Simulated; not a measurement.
Here is a calculation.

File input.yaml:

```yaml
crystal:
  lattice:
    - [0.0, 3.0125, 3.0125]
    - [3.0125, 0.0, 3.0125]
    - [3.0125, 3.0125, 0.0]
  atoms:
    - { symbol: La, position: [0.0, 0.0, 0.0] }
    - { symbol: P, position: [0.5, 0.5, 0.5] }
kpoints:
  mp_grid: { grid: [8, 8, 8] }
scf:
  occupations: { method: fermi_dirac, width: 0.05 }
hamiltonian:
  xc: pbesol
  dispersion: d4
  pseudopotentials: { kind: all_electron, lapw: { basis_error: 0.001 } }
output:
  forces: true
  stress: true
relax:
  f_tol: 0.005
  max_steps: 60
  cell: {}
```

Potentials or basis: all-electron LAPW, scalar-relativistic.

Launch:

```console
$ dft run input.yaml --threads 2 --pin off --max-ram 6144MiB --backend cpu --events-out ev --progress --plain --runs-dir out
```

Question: Predict the relaxed cell.

Answer: a = 4.205 Å, b = 4.205 Å, c = 4.205 Å, α = 60.00°, β = 60.00°, γ = 60.00°.

Question: Predict the space group after relaxing (to 0.05 Å).

Answer: Fm-3m (No. 225).

The path:
```
step  energy change (eV)  largest force (eV/Å)  volume (Å³)
   1              0.0000                0.0000        54.68
   2             -0.0195                0.0000        52.71
   3             -0.0195                0.0000        52.57
   4             -0.0195                0.0000        52.57
```

Spin-orbit coupling is left out, which matters for the levels of La.

Cost: the PBEsol+D4 cell relaxation behind this (2 atoms in its input) took 11 s of wall time on 2 threads of Arm Neoverse V1, with a peak memory of 0.28 GiB. The host was shared with other jobs. The program was a development build.
